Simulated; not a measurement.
## How much do the gradients of MgScBO4 depend on the method?

Cell: a computed structure from the Materials Project (it need not be an observed phase).

Space group Pmc2_1 (No. 26); a = 3.2624, b = 9.5263, c = 9.5424 Å.

```csv
site,Wyckoff,site symmetry,x,y,z
Mg1,2b,m..,0.5000,0.4418,0.0980
Mg3,2b,m..,0.5000,0.8187,0.1189
Sc5,2a,m..,0.0000,0.0567,0.9029
Sc7,2a,m..,0.0000,0.6675,0.8916
B9,2b,m..,0.5000,0.1281,0.1747
B11,2a,m..,0.0000,0.3739,0.8261
O13,2b,m..,0.5000,0.3657,0.5101
O15,2a,m..,0.0000,0.1320,0.4862
O17,2b,m..,0.5000,0.2591,0.2342
O19,2a,m..,0.0000,0.2410,0.7631
O21,2b,m..,0.5000,0.1150,0.0293
O23,2a,m..,0.0000,0.3898,0.9695
O25,2b,m..,0.5000,0.0027,0.2527
O27,2a,m..,0.0000,0.4956,0.7427
```

One atom of each set is listed.

First run. Method: Kohn–Sham DFT, PBE, plane waves and PAW, scalar-relativistic, 420 eV cutoff, Γ-centred 6×2×2 k-points, Fermi–Dirac smearing 0.02 eV.

```csv
site,V_zz (10²¹ V/m²),η
Mg1,0.94,0.97
Mg3,1.05,0.45
Sc5,-5.62,0.49
Sc7,4.62,0.08
B9,2.67,0.19
B11,2.68,0.16
O13,0.68,0.43
O15,1.06,0.76
O17,-6.29,0.67
O19,-5.97,0.81
O21,-7.81,0.63
O23,-6.64,0.67
O25,-6.25,0.86
O27,-5.99,0.79
```

Second run. The same atoms and settings, except that the functional is r2SCAN and the cutoff is 500 eV.

(1) Given the first result, estimate the second.

Answers

(1) 

```
site   V_zz     η  change of V_zz
 Mg1  -0.95  0.97               –
 Mg3   1.03  0.49           -0.02
 Sc5  -5.47  0.50           +0.15
 Sc7   4.63  0.09           +0.01
  B9   2.79  0.19           +0.12
 B11   2.81  0.16           +0.13
 O13   0.81  0.12           +0.13
 O15   1.17  0.73           +0.11
 O17  -6.46  0.66           -0.17
 O19  -6.12  0.79           -0.15
 O21  -7.99  0.63           -0.18
 O23  -6.78  0.67           -0.14
 O25  -6.43  0.84           -0.18
 O27  -6.20  0.76           -0.21
```

The largest change of V_zz along a kept axis is on O27, from -5.99 to -6.20. In per cent, |V_zz| changes by -1 on Mg, -3 to 0 on Sc, +5 on B, +2 to +19 on O (all sites that start above 0.5, bar those whose gradient vanishes or changes sign or whose main axis turns by over 40°). Where |V_zz| stays above 0.1 and the axes keep their order, η moves most on O13, from 0.43 to 0.12. On Mg1 the largest principal value lies along another axis in the second run, so the two V_zz can't be compared directly.

For the second run: At this cell the r2SCAN pressure is -5 GPa, so with r2SCAN the cell would shrink if it were relaxed. The entry's cell may itself be off. The largest force is 0.4 eV/Å, so the atoms aren't at the calculated equilibrium and relaxing them would move these values.

Timing: of two timed runs behind this (inputs of 28 atoms), the shorter took 64 s of wall time and the longer 2.1 min, on one thread of Arm Neoverse V2. Launch command: `dft run input.yaml --threads 1 --pin off --max-ram 2560MiB --backend cpu --events-out ev --progress --plain --runs-dir out`. The hosts were shared, and the program was a development build.
